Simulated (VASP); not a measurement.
# Ag (C2/m) in VASP: a series of runs, part 2 of 2

VASP 6.6.1.

### Step 5. Relaxation of cell and atoms, PBE

This run uses another cell than the first one: it holds 2 atoms, not 8.

File INCAR:

```
SYSTEM = Ag
PREC = Accurate
ENCUT = 600
EDIFF = 1E-7
ISMEAR = 0
SIGMA = 0.1
LREAL = .FALSE.
LASPH = .TRUE.
NELM = 100
ALGO = Fast
ISIF = 3
LWAVE = .FALSE.
LCHARG = .FALSE.
GGA = PE
IBRION = 2
NSW = 100
EDIFFG = -0.01
```

File KPOINTS:

```
regular mesh
0
G
  18 18 10
  0 0 0
```

File POSCAR:

```
Ag
1.0
    2.9222991408      0.0000000000      0.0000000000
   -1.4611495704      2.5307852934      0.0000000000
    0.0000000000      0.0000000000      4.7016618100
Ag
2
Direct
    0.3333333300      0.6666666700      0.2500000000
    0.6666666700      0.3333333300      0.7500000000
```

Potentials or basis: VASP PAW PBE potentials, release 64 (Ag).

Run with:

```console
$ cat potpaw_PBE.64/Ag/POTCAR > POTCAR
$ mpirun -np 1 vasp_std > vasp.out
```

OUTCAR:

```text
SYSTEM = Ag
   PREC = Accurate
   ENCUT = 600
   EDIFF = 1E-7
   ISMEAR = 0
   LREAL = .FALSE.
   LASPH = .TRUE.
   NELM = 100
   ISIF = 3
   GGA = PE
   IBRION = 2
   NSW = 100
   EDIFFG = -0.01

 ion  position               nearest neighbor table
   1  0.333  0.667  0.250-   2 2.89   2 2.89   2 2.89   2 2.89   2 2.89   2 2.89
   2  0.667  0.333  0.750-   1 2.89   1 2.89   1 2.89   1 2.89   1 2.89   1 2.89

  LATTYP: Found a hexagonal cell.
 ALAT       =     2.9222991408
 C/A-ratio  =     1.6088913501

  Lattice vectors:

 A1 = (   2.9222991408,   0.0000000000,   0.0000000000)
 A2 = (  -1.4611495704,   2.5307852934,   0.0000000000)
 A3 = (   0.0000000000,   0.0000000000,   4.7016618100)

Analysis of symmetry for initial positions (statically):
=====================================================================
 Subroutine PRICEL returns:
 Original cell was already a primitive cell.

 Routine SETGRP: Setting up the symmetry group for a
 hexagonal supercell.

 Subroutine GETGRP returns: Found 24 space group operations
 (whereof 12 operations were pure point group operations)
 out of a pool of 24 trial point group operations.

The static configuration has the point symmetry D_3d.
 The point group associated with its full space group is D_6h.

Analysis of symmetry for dynamics (positions and initial velocities):
=====================================================================
[... 347 lines left out ...]
  ext. energy  EPLUGINS =         0.00000000
  ---------------------------------------------------
  free energy    TOTEN  =        -5.42630305 eV

  energy without entropy =       -5.42229054  energy(sigma->0) =       -5.42429679

 E-fermi :   7.7870     XC(G=0): -11.9323

 val. band max:        7.7670869623   @ k =   0.0556   0.0000   0.0000
 cond. band min:       7.7885571219   @ k =   0.4444   0.0556   0.2000
 fundamental gap:      0.0214701596
 Fermi energy:         7.7870334646

 k-point     1 :       0.0000    0.0000    0.0000
  band No.  band energies     occupation
      1       0.3674      2.00000
      2       1.6848      2.00000
      3       3.1516      2.00000
      4       3.2422      2.00000
      5       3.2422      2.00000
      6       3.4607      2.00000
      7       3.4607      2.00000
      8       3.7829      2.00000
      9       3.7829      2.00000
     10       4.7173      2.00000
     11       4.7173      2.00000
     12       7.5244      1.99980
     13      11.1403      0.00000
     14      23.3191      0.00000
[... 401 lines left out ...]
      2       2.1339      2.00000
      3       2.2269      2.00000
      4       3.1291      2.00000
      5       3.4606      2.00000
      6       3.6379      2.00000
      7       3.7447      2.00000
      8       4.7077      2.00000
      9       4.8311      2.00000
     10       4.8524      2.00000
     11       7.4325      2.00000
     12      10.5132      0.00000
     13      14.2482      0.00000
     14      14.6164      0.00000
     15      16.5882      0.00000

 [... further k-points ...]

------------------------ aborting loop because EDIFF is reached ----------------------------------------

  FORCE on cell =-STRESS in cart. coord.  units (eV):
  Direction    XX          YY          ZZ          XY          YZ          ZX
  --------------------------------------------------------------------------------------
  -------------------------------------------------------------------------------------
  Total       -0.0093051     -0.0093051      0.0081480     -0.0000000     -0.0000000     -0.0000000
  in kB       -0.4172791     -0.4172791      0.3653874     -0.0000000     -0.0000000     -0.0000000
  external PRESSURE =      -0.1563903 kB  Pullay stress =       0.0000000 kB
[... 17 lines left out ...]
  FREE ENERGIE OF THE ION-ELECTRON SYSTEM (eV)
  ---------------------------------------------------
  free  energy   TOTEN  =        -5.4263030521 eV

  energy  without entropy=       -5.4222905362  energy(sigma->0) =       -5.42429679

 reached required accuracy - stopping structural energy minimisation
```

Wall time 3.7 min (1 thread of AMD EPYC 9R45 (Zen 5), shared host); peak memory 0.24 GiB.

What came out:

| Quantity | Value |
| --- | --- |
| Free energy | -5.4263 eV |
| Relaxed volume | 17.86 Å³/atom |
| Relaxed cell | a = 2.934 Å, b = 2.934 Å, c = 4.793 Å, α = 90.00°, β = 90.00°, γ = 120.00° |
| Space group after relaxing (to 0.05 Å) | P6_3/mmc (No. 194) |
| Energy gained by relaxing | 4.6 meV/atom |
| Ionic steps | 6 |
| Pressure after relaxing | 0.0 GPa |
| Band gap on the k mesh | none (metal or under the smearing width) |

Step by step:
```csv
step,energy change (eV),largest force (eV/Å),pressure (GPa),volume (Å³)
1,0.0000,0.0000,2.75,34.77
2,-0.0064,0.0000,-1.37,36.29
3,-0.0085,0.0000,-0.07,35.76
4,-0.0085,0.0000,-0.12,35.78
5,-0.0090,0.0000,-0.08,35.76
6,-0.0093,0.0000,-0.02,35.73
```

Final structure:
```
CELL_PARAMETERS angstrom
2.93387 0.00000 0.00000
-1.46694 2.54081 0.00000
0.00000 0.00000 4.79284
ATOMIC_POSITIONS crystal
Ag 0.33333 0.66667 0.25000
Ag 0.66667 0.33333 0.75000
```

Levels at points of the mesh, in eV from the Fermi level:
```
           k point  band 9  band 10  band 11  band 12  band 13  band 14
(0.00, 0.00, 0.00)   -4.00    -3.07    -3.07    -0.26     3.35    15.53
(0.50, 0.00, 0.00)   -2.90    -2.82     0.13     1.45     6.70     6.97
(0.00, 0.00, 0.50)   -3.36    -3.36    -3.36    -3.36    10.81    10.81
(0.50, 0.00, 0.50)   -2.87    -2.87     0.83     0.83     4.34     4.34
```

### Step 6. Summary

```csv
task,cell,k mesh,cutoff (eV),mesh quality,gap on the mesh (eV),pressure (GPa)
single point,"C2/m, 19.33 Å³/atom",4 × 4 × 4,520,coarse,none,96.4
single point,"Immm, 17.95 Å³/atom",4 × 4 × 4,520,not flagged,none,-0.2
single point,"P6_3/mmc, 17.89 Å³/atom",18 × 18 × 10,520,not flagged,none,0.0
relaxation of cell and atoms,relaxed,18 × 18 × 10,600,not flagged,none,0.0
```

Alike in all rows: level PBE; potentials or basis VASP PAW PBE potentials, release 64 (Ag); no spin polarisation; smearing gaussian 0.1 eV.

Caveats: some runs use coarse meshes; the pressure on the cell as given is tens of GPa (some runs); forces of over 1 eV/Å show positions far from the minimum, so gaps and moduli don't describe the material at rest (some runs).

Absolute energies hang on the potentials; compare differences alone.
